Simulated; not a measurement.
Crystal: TaRu.

```
Ta Ru
1.0
     1.65412   -2.34161    0.00000
     1.65412    2.34161    0.00000
     0.00000    0.00000    4.16242
Ta Ru
1 1
Direct
  0.50000 0.50000 0.50000
  0.00000 0.00000 0.00000
```

The cell comes from a database or a generator and needn't be the stable form of this composition.

Base run:

* Program: an electronic-structure code
* Functional: RPBE
* Potentials or basis: built-in PAW
* Cutoff: 420 eV (not typed: the program's choice for these potentials)
* k mesh: 10 × 10 × 7
* Occupations: fermi-dirac, width 0.05 eV
* Spin: no spin polarisation

Its results: band gap on the k mesh none (metal or under the smearing width); pressure 3.1 GPa.

Q: The run is repeated on the same cell with these changes: functional from RPBE to revPBE. What comes out?

A: Band gap on the k mesh none (metal or under the smearing width); pressure 2.1 GPa.

Caveats: spin-orbit coupling is left out, which moves the levels of the heavy elements; the PAW data sets come from PBE, with cores solved anew for the run's functional, which leaves a small shift of forces and pressure.

Wall-clock times with 2 atoms in the input: RPBE band structure, 3.7 s; revPBE band structure, 3.7 s. They ran on 2 threads of Arm Neoverse V1. The times give a sense of scale, and aren't a controlled comparison. The hosts were shared, so the times are rough. The program was a development build.
